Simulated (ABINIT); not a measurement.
# Ge (Fd-3m) in ABINIT: reference runs, part 2 of 2

ABINIT 10.8.3 (patched build). The steps go on from the part before.

**4. Equation of state, PBE**

Input file run.abi:

```
# Datasets: one volume each
ndtset 7
getwfk -1
scalecart1 3*0.9795861087
scalecart2 3*0.9864848297
scalecart3 3*0.9932883884
scalecart4 3*1.0000000000
scalecart5 3*1.0066227096
scalecart6 3*1.0131594038
scalecart7 3*1.0196128224

# Pseudopotentials
pp_dirpath "./"
pseudos "Ge.GGA_PBE-JTH.xml"

# Structure
acell 7.5601949712 7.5601949712 7.5601949712
rprim
     0.0000000000     0.7071067812     0.7071067812
     0.7071067812     0.0000000000     0.7071067812
     0.7071067812     0.7071067812     0.0000000000
ntypat 1
znucl 32
natom 2
typat 1 1
xred
     0.7500000000     0.7500000000     0.7500000000
     0.5000000000     0.5000000000     0.5000000000

# Plane-wave basis
ecut 22.0
pawecutdg 44.0

# k points
kptopt 1
ngkpt 8 8 8
nshiftk 1
shiftk 0.0 0.0 0.0

# Exchange and correlation
ixc 11

# Bands and occupations
nband 18
occopt 3
tsmear 0.00183747

# SCF cycle
nstep 100
tolvrs 1.0e-9

# Output
iomode 3
prtwf 1
prtden 0
prteig 0
prtebands 0
```

Potentials or basis: JTH PAW PBE v2.0.

Command:

```sh
> abinit run.abi > log 2>&1
```

run.abo:

```text
.Version 10.8.3 of ABINIT
 DATASET    1 : space group Fd -3 m (#227); Bravais cF (face-center cubic)
================================================================================
 Values of the parameters that define the memory need for DATASET  1.
     intxc =       0    ionmov =       0      iscf =      17    lmnmax =      18
     lnmax =       6     mgfft =      32  mpssoang =       3    mqgrid =    3001
     natom =       2  nloc_mem =       2    nspden =       1   nspinor =       1
    nsppol =       1      nsym =      48    n1xccc =       1    ntypat =       1
    occopt =       3   xclevel =       2
       mpw =        1427          nfft =       32768          nkpt =          29
 PAW method is used; the additional fine FFT grid is defined by:
   mgfftf=        48    nfftf =    110592
================================================================================
================================================================================
[... 71 lines left out ...]
 DATASET    7 : space group Fd -3 m (#227); Bravais cF (face-center cubic)
================================================================================
 Values of the parameters that define the memory need for DATASET  7.
     intxc =       0    ionmov =       0      iscf =      17    lmnmax =      18
     lnmax =       6     mgfft =      36  mpssoang =       3    mqgrid =    3001
     natom =       2  nloc_mem =       2    nspden =       1   nspinor =       1
    nsppol =       1      nsym =      48    n1xccc =       1    ntypat =       1
    occopt =       3   xclevel =       2
       mpw =        1612          nfft =       46656          nkpt =          29
 PAW method is used; the additional fine FFT grid is defined by:
   mgfftf=        48    nfftf =    110592
================================================================================
================================================================================

--------------------------------------------------------------------------------
------------- Echo of variables that govern the present computation ------------
--------------------------------------------------------------------------------
 -outvars: echo values of preprocessed input variables --------
            acell      7.5601949712E+00  7.5601949712E+00  7.5601949712E+00 Bohr
              amu      7.26100000E+01
             ecut      2.20000000E+01 Hartree
           getwfk          -1
              ixc          11
           jdtset        1    2    3    4    5    6    7
         kptrlatt        8    0    0      0    8    0      0    0    8
[... 138 lines left out ...]
 Spheres core radius: rc_sph= 2.30476891
 Shapefunction is SIN type: shapef(r)=[sin(pi*r/rshp)/(pi*r/rshp)]**2
 Radius for shape functions =  1.99988291
 Compensation charge density is not taken into account in XC energy/potential

   1.13473484E+03                                ecore*ucvol(ha*bohr**3)
--------------------------------------------------------------------------------

[... 1293 lines left out ...]
-Cartesian components of stress tensor (GPa)         [Pressure= -6.7264E-01 GPa]
- sigma(1 1)=  6.72637768E-01  sigma(3 2)=  0.00000000E+00
- sigma(2 2)=  6.72637768E-01  sigma(3 1)=  0.00000000E+00
- sigma(3 3)=  6.72637768E-01  sigma(2 1)=  0.00000000E+00

== END DATASET(S) ==============================================================
================================================================================

 -outvars: echo values of variables after computation  --------
            acell      7.5601949712E+00  7.5601949712E+00  7.5601949712E+00 Bohr
           etotal1    -1.9115409687E+02
           etotal2    -1.9115578407E+02
           etotal3    -1.9115708923E+02
           etotal4    -1.9115803533E+02
           etotal5    -1.9115867330E+02
           etotal6    -1.9115903269E+02
           etotal7    -1.9115913654E+02
            fcart1     2.0085310709E-31  2.0085310709E-31 -2.0085310709E-31
                      -2.0085310709E-31 -2.0085310709E-31  2.0085310709E-31
            fcart2    -1.9944849396E-31  2.9917274094E-31 -2.9917274094E-31
                       1.9944849396E-31 -2.9917274094E-31  2.9917274094E-31
            fcart3    -3.9616473100E-31 -2.7731531170E-30  4.3578120410E-30
                       3.9616473100E-31  2.7731531170E-30 -4.3578120410E-30
            fcart4     1.9675291360E-31  1.9675291360E-31 -1.9675291360E-31
                      -1.9675291360E-31 -1.9675291360E-31  1.9675291360E-31
            fcart5     6.3523995942E-31 -3.4205228584E-31  1.4659383679E-31
                      -6.3523995942E-31  3.4205228584E-31 -1.4659383679E-31
[... 38 lines left out ...]
                       0.0000000000E+00  0.0000000000E+00  0.0000000000E+00
           xangst1     4.1567414054E+00  4.1567414054E+00  4.1567414054E+00
                       2.7711609369E+00  2.7711609369E+00  2.7711609369E+00
           xangst2     4.1860151966E+00  4.1860151966E+00  4.1860151966E+00
                       2.7906767978E+00  2.7906767978E+00  2.7906767978E+00
           xangst3     4.2148851795E+00  4.2148851795E+00  4.2148851795E+00
                       2.8099234530E+00  2.8099234530E+00  2.8099234530E+00
           xangst4     4.2433649972E+00  4.2433649972E+00  4.2433649972E+00
                       2.8289099981E+00  2.8289099981E+00  2.8289099981E+00
           xangst5     4.2714675713E+00  4.2714675713E+00  4.2714675713E+00
                       2.8476450475E+00  2.8476450475E+00  2.8476450475E+00
           xangst6     4.2992051507E+00  4.2992051507E+00  4.2992051507E+00
                       2.8661367671E+00  2.8661367671E+00  2.8661367671E+00
           xangst7     4.3265893613E+00  4.3265893613E+00  4.3265893613E+00
                       2.8843929075E+00  2.8843929075E+00  2.8843929075E+00
             xred      7.5000000000E-01  7.5000000000E-01  7.5000000000E-01
                       5.0000000000E-01  5.0000000000E-01  5.0000000000E-01
 Calculation completed.
```

What came out:

| Property | Result |
| --- | --- |
| Equilibrium volume | 23.97 Å³/atom (rough: see the caveat) |
| Bulk modulus | 58 GPa (rough) |

Energy against volume, from the lowest point:
```tsv
volume (Å³/atom)	energy (meV/atom)
21.281	68.57
21.733	45.61
22.186	27.86
22.639	14.98
23.092	6.30
23.545	1.41
23.997	0.00
```

Caveat: pressures at fixed basis lie under the slope of the energies; the minimum lies near or beyond the end of the volumes run; the atomic spheres overlap.

**5. Overview**

| task | cell | gap on the mesh (eV) | pressure (GPa) |
| --- | --- | --- | --- |
| single point | as given | none | 3.2 |
| single point | atoms moved at random, drawn with an rms of 0.05 Å | none | 3.3 |
| equation of state | as given | - | - |

Alike in all rows: level PBE; potentials or basis JTH PAW PBE v2.0; no spin polarisation; k mesh 8 × 8 × 8; cutoff (eV) 599; smearing fermi-dirac 0.05 eV.

Caveats: the atomic spheres overlap (some runs); this crystal is a semiconductor, whose small gap the functional closes, so the metal is an error of the method (some runs); pressures at fixed basis lie under the slope of the energies (some runs); the minimum lies near or beyond the end of the volumes run (some runs).

Absolute energies hang on the potentials; compare differences alone.

**6. Against experiment**

Step 2. Against the measured gap of Ge, 0.744 eV (indirect; 0 K; “Temperature-dependent photoluminescence in Ge: experiment and theory”, 2020, arxiv:2003.00143), the calculated 0.00 eV is off by -0.74 eV. 3 values of this kind are on record (0.666 to 0.807 eV); this one was drawn at random among those near their median. Spin-orbit coupling on Ge is left out. The value is that of PBE on a finite k mesh, which can miss the band edges, without temperature or zero-point motion. Semilocal functionals fall short of measured gaps as a rule.
